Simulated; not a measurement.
Wanted: the native input for a run.

```yaml
Task: relaxation of cell and atoms
Functional: PBEsol
Potentials_or_basis: all-electron LAPW, scalar-relativistic
Basis_error_allowed: 0.002 eV/atom
k_mesh: 8 × 8 × 5
Occupations: fermi-dirac, width 0.05 eV
Spin: no spin polarisation
Target_pressure: 10 GPa
```

Crystal: TePtSe.

```
Pt Te Se
1.0
     3.90767    0.00000    0.00000
    -1.95383    3.38414    0.00000
     0.00000    0.00000    5.34241
Pt Te Se
1 1 1
Direct
  0.33333 0.66667 0.99249
  0.00000 0.00000 0.25261
  0.66667 0.33333 0.75490
```

The cell comes from a database or a generator and needn't be the stable form of this composition.

The input as run:

input.yaml

```yaml
crystal:
  lattice:
    - [3.9076674072, 0.0, 0.0]
    - [-1.9538337036, 3.3841392442, 0.0]
    - [0.0, 0.0, 5.34241448]
  atoms:
    - { symbol: Pt, position: [0.3333333333, 0.6666666667, 0.99248566] }
    - { symbol: Te, position: [0.0, 0.0, 0.25261467] }
    - { symbol: Se, position: [0.6666666667, 0.3333333333, 0.75489867] }
kpoints:
  mp_grid: { grid: [8, 8, 5] }
scf:
  occupations: { method: fermi_dirac, width: 0.05 }
hamiltonian:
  xc: pbesol
  pseudopotentials: { kind: all_electron, lapw: { basis_error: 0.002 } }
output:
  forces: true
  stress: true
relax:
  f_tol: 0.005
  max_steps: 60
  cell: { p_target: 10 }
```

Potentials or basis: all-electron LAPW, scalar-relativistic.

Run with:

```bash
$ dft run input.yaml --threads 2 --pin off --max-ram 8192MiB --backend cpu --events-out ev --progress --plain --runs-dir out
```

It gave:

| Quantity | Value |
| --- | --- |
| Relaxed volume | 19.71 Å³/atom |
| Relaxed cell | a = 3.845 Å, b = 3.845 Å, c = 4.617 Å, α = 90.00°, β = 90.00°, γ = 120.00° |
| Space group after relaxing (to 0.05 Å) | P3m1 (No. 156) |
| Energy change on relaxing (the enthalpy is what falls) | +38.5 meV/atom |
| Ionic steps | 7 |
| Pressure after relaxing | 10.0 GPa |
| Largest force after relaxing | 0.004 eV/Å |

Caveat: the volume moved by over 15 %.

Run time: 2.7 min on 2 threads of Arm Neoverse V1, on a shared host, peak memory 0.56 GiB.
